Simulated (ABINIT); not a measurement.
# SrAlSi (P-6m2) in ABINIT: reference runs

Aim: a first look at SrAlSi with PBE, on the cell as given and on a disturbed one.

All numbers are computed with ABINIT 10.8.3 (patched build); they aren't measurements. Logs are shortened: lines on timing, memory, paths and dates and some standing lists are left out, and cuts for length are marked. The log counts tension as positive stress, the text compression.

## (1) The structure

The structure is hexagonal, space group P-6m2 (No. 187). The conventional cell has a = 4.250 Å, b = 4.250 Å, c = 4.779 Å, α = 90.00°, β = 90.00°, γ = 120.00°. Sr (site symmetry -6m2) has 6 Si at 3.43 Å and 6 Al at 3.43 Å as nearest neighbours. Si (site symmetry -6m2) has 3 Al at 2.45 Å as nearest neighbours. Al (site symmetry -6m2) is surrounded by 3 Si at 2.45 Å.

Measurements of this composition are mostly on another form, of space group No. 191.

## (2) Single point, PBE

File run.abi:

```
# Pseudopotentials
pp_dirpath "./"
pseudos "Sr.GGA_PBE-JTH.xml, Si.GGA_PBE-JTH.xml, Al.GGA_PBE-JTH.xml"

# Structure
structure "poscar:POSCAR"
natom 3

# Plane-wave basis
ecut 15.0
pawecutdg 30.0

# k points
kptopt 1
ngkpt 7 7 6
nshiftk 1
shiftk 0.0 0.0 0.0

# Exchange and correlation
ixc 11

# Bands and occupations
nband 13
occopt 3
tsmear 0.05 eV

# SCF cycle
nstep 100
tolvrs 1.0e-9

# Output
iomode 3
prtwf 0
prtden 0
prteig 0
prtebands 0
```

File POSCAR:

```
SrAlSi
1.0
    4.2497802178      0.0000000000      0.0000000000
   -2.1248901089      3.6804176291      0.0000000000
    0.0000000000      0.0000000000      4.7794960900
Sr Si Al
1 1 1
Direct
    0.0000000000      0.0000000000      0.0000000000  Sr
    0.3333333333      0.6666666667      0.5000000000  Si
    0.6666666667      0.3333333333      0.5000000000  Al
```

Potentials or basis: JTH PAW PBE v2.0.

Command:

```
$ abinit run.abi > log 2>&1
```

run.abo:

```text
.Version 10.8.3 of ABINIT
 Symmetries : space group P-6 m 2 (#187); Bravais hP (primitive hexag.)
================================================================================
 Values of the parameters that define the memory need of the present run
     intxc =       0    ionmov =       0      iscf =      17    lmnmax =      18
     lnmax =       6     mgfft =      32  mpssoang =       3    mqgrid =    3001
     natom =       3  nloc_mem =       2    nspden =       1   nspinor =       1
    nsppol =       1      nsym =      12    n1xccc =       1    ntypat =       3
    occopt =       3   xclevel =       2
       mpw =        1420          nfft =       28800          nkpt =          32
 PAW method is used; the additional fine FFT grid is defined by:
   mgfftf=        48    nfftf =     76800
================================================================================
================================================================================

--------------------------------------------------------------------------------
------------- Echo of variables that govern the present computation ------------
--------------------------------------------------------------------------------
 -outvars: echo values of preprocessed input variables --------
            acell      1.0000000000E+00  1.0000000000E+00  1.0000000000E+00 Bohr
              amu      8.76200000E+01  2.80855000E+01  2.69815390E+01
             ecut      1.50000000E+01 Hartree
              ixc          11
         kptrlatt        7    0    0      0    7    0      0    0    6
          kptrlen      5.41916318E+01
            natom           3
            nband          13
            ngfft          30      30      32
          ngfftdg          40      40      48
             nkpt          32
            nstep         100
             nsym          12
           ntypat           3
           occopt           3
        pawecutdg      3.00000000E+01 Hartree
         pawxcdev           0
           prtden           0
        prtebands           0
           prteig           0
            prtwf           0
            rprim      8.0309207069E+00  0.0000000000E+00  0.0000000000E+00
                      -4.0154603535E+00  6.9549813480E+00  0.0000000000E+00
                       0.0000000000E+00  0.0000000000E+00  9.0319386299E+00
          spgroup         187
           tolvrs      1.00000000E-09
           tsmear      1.83746611E-03 Hartree
            typat      1  2  3
           useylm           1
           xangst      0.0000000000E+00  0.0000000000E+00  0.0000000000E+00
                      -3.9197258319E-16  2.4536117527E+00  2.3897480450E+00
                       2.1248901089E+00  1.2268058764E+00  2.3897480450E+00
            xcart      0.0000000000E+00  0.0000000000E+00  0.0000000000E+00
                      -7.4072083110E-16  4.6366542320E+00  4.5159693150E+00
                       4.0154603535E+00  2.3183271160E+00  4.5159693150E+00
             xred      0.0000000000E+00  0.0000000000E+00  0.0000000000E+00
                       3.3333333333E-01  6.6666666667E-01  5.0000000000E-01
                       6.6666666667E-01  3.3333333333E-01  5.0000000000E-01
            znucl       38.00000   14.00000   13.00000

================================================================================

 chkinp: Checking input parameters for consistency.

================================================================================
== DATASET  1 ==================================================================

--- !DatasetInfo
iteration_state: {dtset: 1, }
dimensions: {natom: 3, nkpt: 32, mband: 13, nsppol: 1, nspinor: 1, nspden: 1, mpw: 1420, }
cutoff_energies: {ecut:  15.0, pawecutdg:  30.0, }
electrons: {nelect:   1.70000000E+01, charge:   0.00000000E+00, occopt:   3.00000000E+00, tsmear:   1.83746611E-03, }
meta: {optdriver: 0, ionmov: 0, optcell: 0, iscf: 17, paral_kgb: 0, }
...

 Exchange-correlation functional for the present dataset will be:
  GGA: Perdew-Burke-Ernzerhof functional - ixc=11
  J.P.Perdew, K.Burke, M.Ernzerhof, PRL 77, 3865 (1996)

 Real(R)+Recip(G) space primitive vectors, cartesian coordinates (Bohr,Bohr^-1):
 R(1)=  8.0309207  0.0000000  0.0000000  G(1)=  0.1245187  0.0718909  0.0000000
 R(2)= -4.0154604  6.9549813  0.0000000  G(2)=  0.0000000  0.1437818  0.0000000
 R(3)=  0.0000000  0.0000000  9.0319386  G(3)=  0.0000000  0.0000000  0.1107182
 Unit cell volume ucvol=  5.0447806E+02 bohr^3
 Angles (23,13,12)=  9.00000000E+01  9.00000000E+01  1.20000000E+02 degrees

 Coarse grid specifications (used for wave-functions):

 getcut: wavevector=  0.0000  0.0000  0.0000  ngfft=  30  30  32
         ecut(hartree)=     15.000   => boxcut(ratio)=   2.03216

 Fine grid specifications (used for densities):

 getcut: wavevector=  0.0000  0.0000  0.0000  ngfft=  40  40  48
         ecut(hartree)=     30.000   => boxcut(ratio)=   2.02008

--- Pseudopotential description ------------------------------------------------
- pspini: atom type   1  psp file is ./Sr.GGA_PBE-JTH.xml
 Pseudopotential format is: paw10
 basis_size (lnmax)=  6 (lmn_size= 18), orbitals=   0   0   1   1   2   2
 Spheres core radius: rc_sph= 2.20669967
 Shapefunction is SIN type: shapef(r)=[sin(pi*r/rshp)/(pi*r/rshp)]**2
 Radius for shape functions =  1.70850426
 Compensation charge density is not taken into account in XC energy/potential

- pspini: atom type   2  psp file is ./Si.GGA_PBE-JTH.xml
 Pseudopotential format is: paw10
 basis_size (lnmax)=  4 (lmn_size=  8), orbitals=   0   0   1   1
 Spheres core radius: rc_sph= 1.90944987
 Shapefunction is BESSEL type: shapef(r,l)=aa(1,l)*jl(q(1,l)*r)+aa(2,l)*jl(q(2,l)*r)
 Radius for shape functions =  1.60149249
 Compensation charge density is not taken into account in XC energy/potential

- pspini: atom type   3  psp file is ./Al.GGA_PBE-JTH.xml
 Pseudopotential format is: paw10
 basis_size (lnmax)=  4 (lmn_size=  8), orbitals=   0   0   1   1
 Spheres core radius: rc_sph= 1.90363307
 Shapefunction is SIN type: shapef(r)=[sin(pi*r/rshp)/(pi*r/rshp)]**2
 Radius for shape functions =  1.60786206
 Compensation charge density is not taken into account in XC energy/potential

   4.14793094E+02                                ecore*ucvol(ha*bohr**3)
--------------------------------------------------------------------------------

[... 7 lines left out ...]

     iter   Etot(hartree)      deltaE(h)  residm     nres2
 ETOT  1  -37.123655962287    -3.712E+01 1.451E-01 1.703E+00
 ETOT  2  -37.179898846441    -5.624E-02 2.323E-02 3.643E-01
 ETOT  3  -37.178218218386     1.681E-03 6.223E-03 9.524E-02
 ETOT  4  -37.177746684644     4.715E-04 1.653E-03 2.131E-03
 ETOT  5  -37.177801852775    -5.517E-05 7.556E-04 2.208E-04
 ETOT  6  -37.177812722096    -1.087E-05 6.430E-04 1.992E-05
 ETOT  7  -37.177815519332    -2.797E-06 4.645E-04 9.148E-06
 ETOT  8  -37.177816302801    -7.835E-07 2.434E-04 1.075E-06
 ETOT  9  -37.177816525590    -2.228E-07 1.411E-04 2.555E-07
 ETOT 10  -37.177816599730    -7.414E-08 6.299E-05 1.554E-07
 ETOT 11  -37.177816623361    -2.363E-08 4.456E-05 9.977E-09
 ETOT 12  -37.177816631327    -7.966E-09 2.257E-05 3.489E-08
 ETOT 13  -37.177816634030    -2.703E-09 3.402E-05 4.419E-10

 At SCF step   13       nres2   =  4.42E-10 < tolvrs=  1.00E-09 =>converged.

 Cartesian components of stress tensor (hartree/bohr^3)
  sigma(1 1)= -1.57814902E-05  sigma(3 2)=  0.00000000E+00
  sigma(2 2)= -1.57814902E-05  sigma(3 1)=  0.00000000E+00
  sigma(3 3)=  1.11237356E-05  sigma(2 1)=  0.00000000E+00

--- !ResultsGS
iteration_state: {dtset: 1, }
comment   : Summary of ground state results
lattice_vectors:
- [  8.0309207,   0.0000000,   0.0000000, ]
- [ -4.0154604,   6.9549813,   0.0000000, ]
- [  0.0000000,   0.0000000,   9.0319386, ]
lattice_lengths: [   8.03092,    8.03092,    9.03194, ]
lattice_angles: [ 90.000,  90.000, 120.000, ] # degrees, (23, 13, 12)
lattice_volume:   5.0447806E+02
convergence: {deltae: -2.703E-09, res2:  4.419E-10, residm:  3.402E-05, diffor: null, }
etotal    :  -3.71778166E+01
entropy   :   0.00000000E+00
fermie    :   2.18610543E-01
cartesian_stress_tensor: # hartree/bohr^3
- [ -1.57814902E-05,   0.00000000E+00,   0.00000000E+00, ]
- [  0.00000000E+00,  -1.57814902E-05,   0.00000000E+00, ]
- [  0.00000000E+00,   0.00000000E+00,   1.11237356E-05, ]
pressure_GPa:   2.0045E-01
xred      :
- [  0.0000E+00,   0.0000E+00,   0.0000E+00, Sr]
- [  3.3333E-01,   6.6667E-01,   5.0000E-01, Si]
- [  6.6667E-01,   3.3333E-01,   5.0000E-01, Al]
cartesian_forces: # hartree/bohr
- [ -0.00000000E+00,  -0.00000000E+00,  -0.00000000E+00, ]
- [ -0.00000000E+00,  -0.00000000E+00,  -0.00000000E+00, ]
- [ -0.00000000E+00,  -0.00000000E+00,  -0.00000000E+00, ]
force_length_stats: {min:   0.00000000E+00, max:   0.00000000E+00, mean:   0.00000000E+00, }
...

 Integrated electronic density in atomic spheres:
 ------------------------------------------------
 Atom  Sphere_radius  Integrated_density
    1        2.20670          7.31190839
    2        1.90945          1.52113263
    3        1.90363          0.77091702

================================================================================

 ----iterations are completed or convergence reached----

 Mean square residual over all n,k,spin=   15.071E-08; max=  34.019E-06
 reduced coordinates (array xred) for    3 atoms
       0.000000000000      0.000000000000      0.000000000000
       0.333333333333      0.666666666667      0.500000000000
       0.666666666667      0.333333333333      0.500000000000
 rms dE/dt=  0.0000E+00; max dE/dt=  0.0000E+00; dE/dt below (all hartree)
    1       0.000000000000      0.000000000000      0.000000000000
    2       0.000000000000      0.000000000000      0.000000000000
    3       0.000000000000      0.000000000000      0.000000000000

 cartesian coordinates (angstrom) at end:
    1      0.00000000000000     0.00000000000000     0.00000000000000
    2     -0.00000000000000     2.45361175273333     2.38974804500000
    3      2.12489010890000     1.22680587636667     2.38974804500000

 cartesian forces (hartree/bohr) at end:
    1     -0.00000000000000    -0.00000000000000    -0.00000000000000
    2     -0.00000000000000    -0.00000000000000    -0.00000000000000
    3     -0.00000000000000    -0.00000000000000    -0.00000000000000
 frms,max,avg= 0.0000000E+00 0.0000000E+00   0.000E+00  0.000E+00  0.000E+00 h/b

 cartesian forces (eV/Angstrom) at end:
    1     -0.00000000000000    -0.00000000000000    -0.00000000000000
    2     -0.00000000000000    -0.00000000000000    -0.00000000000000
    3     -0.00000000000000    -0.00000000000000    -0.00000000000000
 frms,max,avg= 0.0000000E+00 0.0000000E+00   0.000E+00  0.000E+00  0.000E+00 e/A
 length scales=  1.000000000000  1.000000000000  1.000000000000 bohr
              =  0.529177210544  0.529177210544  0.529177210544 angstroms
 Fermi (or HOMO) energy (hartree) =   0.21861   Average Vxc (hartree)=  -0.33808
 Eigenvalues (hartree) for nkpt=  32  k points:
 kpt#   1, nband= 13, wtk=  0.00340, kpt=  0.0000  0.0000  0.0000 (reduced coord)
  -1.08056   -0.42280   -0.41731   -0.41731   -0.13865    0.15359    0.16962    0.16962
   0.20440    0.25148    0.30828    0.30828    0.37466
      occupation numbers for kpt#   1
   2.00000    2.00000    2.00000    2.00000    2.00000    2.00000    2.00000    2.00000
   1.99912    0.00000    0.00000    0.00000    0.00000
 prteigrs : prtvol=0 or 1, do not print more k-points.

--- !EnergyTerms
iteration_state     : {dtset: 1, }
comment             : Components of total free energy in Hartree
kinetic             :  1.16483435600592E+01
hartree             :  6.52578818027662E+00
xc                  : -1.03009184172496E+01
Ewald energy        : -2.92233577680497E+01
psp_core            :  8.22222262078635E-01
local_psp           : -2.30108096373137E+01
PAW spherical_terms :  6.36120024590158E+00
internal            : -3.71775315742970E+01
'-kT*entropy'       : -2.82525099892512E-04
total_energy        : -3.71778140993969E+01
total_energy_eV     : -1.01165985923997E+03
...

--- !EnergyTermsDC
iteration_state     : {dtset: 1, }
comment             : '"Double-counting" decomposition of free energy'
band_energy         : -4.03987547923952E+00
Ewald energy        : -2.92233577680497E+01
psp_core            :  8.22222262078635E-01
xc_dc               : -7.22687803238815E+00
PAW spherical_terms :  2.49035490866819E+00
internal            : -3.71775341089306E+01
'-kT*entropy'       : -2.82525099892512E-04
total_energy_dc     : -3.71778166340305E+01
total_energy_dc_eV  : -1.01165992821086E+03
...

--- !EnergyTermsWithPAWCore
iteration_state     : {dtset: 1, }
comment             : 'Components of total free energy, including PAW core contributions'
Total energy        : -3.71245445010190E+03
Total energy DC     : -3.71245445263653E+03
Total energy (eV)   : -1.01021031962334E+05
Total energy DC (eV): -1.01021032031305E+05
...

 Cartesian components of stress tensor (hartree/bohr^3)
  sigma(1 1)= -1.57814902E-05  sigma(3 2)=  0.00000000E+00
  sigma(2 2)= -1.57814902E-05  sigma(3 1)=  0.00000000E+00
  sigma(3 3)=  1.11237356E-05  sigma(2 1)=  0.00000000E+00

-Cartesian components of stress tensor (GPa)         [Pressure=  2.0045E-01 GPa]
- sigma(1 1)= -4.64307472E-01  sigma(3 2)=  0.00000000E+00
- sigma(2 2)= -4.64307471E-01  sigma(3 1)=  0.00000000E+00
- sigma(3 3)=  3.27271600E-01  sigma(2 1)=  0.00000000E+00

== END DATASET(S) ==============================================================
================================================================================

 -outvars: echo values of variables after computation  --------
            acell      1.0000000000E+00  1.0000000000E+00  1.0000000000E+00 Bohr
           etotal     -3.7177816634E+01
            fcart     -0.0000000000E+00 -0.0000000000E+00 -0.0000000000E+00
                      -0.0000000000E+00 -0.0000000000E+00 -0.0000000000E+00
                      -0.0000000000E+00 -0.0000000000E+00 -0.0000000000E+00
            rprim      8.0309207069E+00  0.0000000000E+00  0.0000000000E+00
                      -4.0154603535E+00  6.9549813480E+00  0.0000000000E+00
                       0.0000000000E+00  0.0000000000E+00  9.0319386299E+00
           strten     -1.5781490197E-05 -1.5781490183E-05  1.1123735586E-05
                       0.0000000000E+00  0.0000000000E+00  0.0000000000E+00
           xangst      0.0000000000E+00  0.0000000000E+00  0.0000000000E+00
                      -3.9197258319E-16  2.4536117527E+00  2.3897480450E+00
                       2.1248901089E+00  1.2268058764E+00  2.3897480450E+00
             xred      0.0000000000E+00  0.0000000000E+00  0.0000000000E+00
                       3.3333333333E-01  6.6666666667E-01  5.0000000000E-01
                       6.6666666667E-01  3.3333333333E-01  5.0000000000E-01
 Calculation completed.
```

Wall time 24 s (1 thread of Arm Neoverse V1, shared host); peak memory 0.12 GiB.

What came out:

| Property | Result |
| --- | --- |
| Free energy | -1011.6599 eV |
| Pressure | 0.2 GPa |
| Band gap on the k mesh | none (metal or under the smearing width) |
| Valence electrons inside the program's atomic spheres | Sr 7.31; Si 1.52; Al 0.77 |

Levels at points of the mesh, in eV from the Fermi level:
```csv
k point,band 6,band 7,band 8,band 9,band 10,band 11
"(0.00, 0.00, 0.00)",-1.77,-1.33,-1.33,-0.39,0.89,2.44
"(0.00, 0.00, 0.50)",-4.18,-1.00,-1.00,1.30,1.30,1.43
```

## (3) Single point, PBE (atoms moved at random, drawn with an rms of 0.05 Å)

File run.abi:

```
pp_dirpath "./"
pseudos "Sr.GGA_PBE-JTH.xml, Si.GGA_PBE-JTH.xml, Al.GGA_PBE-JTH.xml"

acell 4.2497802178 4.2497802178 4.77949609 Angstrom
rprim
     1.0000000000     0.0000000000     0.0000000000
    -0.5000000000     0.8660254038     0.0000000000
     0.0000000000     0.0000000000     1.0000000000
ntypat 3
znucl 38 14 13
natom 3
typat 1 2 3
xcart
    -0.0050554646     0.0331822160    -0.0986739295
    -0.0898981263     4.5503939136     4.5997315107
     4.0467528333     2.3523624748     4.5854068560
chkprim 0
chksymtnons 0
tolsym 1.0e-6

ecut 15.0
pawecutdg 30.0

kptopt 1
ngkpt 7 7 6
nshiftk 1
shiftk 0.0 0.0 0.0

ixc 11

nband 13
occopt 3
tsmear 0.00183747

nstep 100
tolvrs 1.0e-9

iomode 3
prtwf 0
prtden 0
prteig 0
prtebands 0
enunit 1
```

Potentials or basis: JTH PAW PBE v2.0.

Command:

```
$ abinit run.abi > log 2>&1
```

It took 94 s on 1 thread of Arm Neoverse V1, shared host; peak memory 0.19 GiB.

Results (log left out):

```
Free energy                                           : -1011.6017 eV
Pressure                                              : 0.5 GPa
Largest force                                         : 0.969 eV/Å
Band gap on the k mesh                                : none (metal or under the smearing width)
Valence electrons inside the program's atomic spheres : Sr 7.31; Si 1.51; Al 0.77
```

Forces in eV/Å, atoms in the order of the input:
```
Sr  -0.020 -0.073  0.357
Si   0.707  0.643 -0.158
Al  -0.687 -0.570 -0.199
```

Stress tensor (GPa, compression positive):
```
 1.95  1.14 -0.02
 1.14 -0.21 -0.07
-0.02 -0.07 -0.22
```

Levels at points of the mesh, in eV from the Fermi level:
| k point | band 5 | band 6 | band 7 | band 8 | band 9 | band 10 | band 11 | band 12 | band 13 |
| --- | --- | --- | --- | --- | --- | --- | --- | --- | --- |
| (0.00, 0.00, 0.00) | -9.73 | -1.79 | -1.53 | -1.15 | -0.37 | 0.89 | 2.17 | 2.66 | 4.20 |
| (0.00, 0.00, 0.50) | -9.17 | -4.18 | -1.20 | -0.84 | 1.17 | 1.40 | 1.45 | 2.54 | 2.62 |
